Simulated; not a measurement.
## Mg3Fe: convergence with k mesh

Input of the first run (k mesh 3 × 2 × 2); the others differ in this setting and in those tied to it:

Contents of input.yaml:

```yaml
crystal:
  lattice:
    - [2.933391, 0.0, 0.0]
    - [0.0, 4.669568, 0.0]
    - [0.0, 0.0, 5.148822]
  atoms:
    - { symbol: Fe, position: [0.0, 0.0, 0.158813], spin: 3.0 }
    - { symbol: Mg, position: [0.0, 0.5, 0.857841] }
    - { symbol: Mg, position: [0.5, 0.5, 0.320174] }
    - { symbol: Mg, position: [0.5, 0.0, 0.663173] }
hamiltonian:
  xc: pbe
  pseudopotentials: { kind: nc, source: spms }
magnetization:
  spin_polarized: true
kpoints:
  mp_grid: { grid: [3, 2, 2] }
scf:
  occupations: { method: gaussian, width: 0.05 }
output:
  forces: true
  stress: true
  eigenvalues: true
```

Potentials or basis: SPMS NC.

Command:

```sh
$ dft run input.yaml --threads 2 --pin off --max-ram 5632MiB --backend cpu --events-out ev --progress --plain --runs-dir out
```

The cell comes from a database or a generator and needn't be the stable form of this composition.

Hardware: 2 threads of Arm Neoverse V1 (shared host).

**Question.** The values tried are 3 × 2 × 2, 4 × 2 × 2, 4 × 3 × 3, 5 × 3 × 3, 7 × 4 × 4, 8 × 5 × 5, 10 × 7 × 6, 12 × 8 × 7, 15 × 9 × 9, loosest first. From which on does the pressure stay within 0.1 GPa of the tightest run that finished?

**Answer.** From 10 × 7 × 6 on.

```tsv
k mesh	energy less the tightest run, at zero smearing (meV/atom)	pressure (GPa)	largest force (eV/Å)	absolute moment (μB)	SCF cycles	CPU time (s)	peak memory (GiB)
3 × 2 × 2	57.78	1.69	0.155	2.70	26	18	0.36
4 × 2 × 2	40.68	2.68	0.266	2.89	13	13	0.38
4 × 3 × 3	6.67	3.45	0.191	2.94	11	12	0.38
5 × 3 × 3	5.73	3.69	0.224	3.05	13	15	0.39
7 × 4 × 4	-0.34	3.65	0.250	3.01	17	59	0.51
8 × 5 × 5	-1.22	3.21	0.169	2.89	12	52	0.56
10 × 7 × 6	0.12	3.26	0.166	2.92	12	100	0.81
12 × 8 × 7	-0.09	3.39	0.198	2.96	13	170	1
15 × 9 × 9	0.00	3.33	0.175	2.95	13	280	1.3
```

Against the tightest run, the energy stays within 1 meV/atom from 10 × 7 × 6 on; the absolute moment stays within 0.02 μB from 12 × 8 × 7 on. Not settled before the last step: the largest force (to 0.005 eV/Å). Meshes of other sizes hit other points, so gaps and Fermi surfaces needn't settle smoothly. The tightest run that finished is the yardstick and may itself not be fully converged.
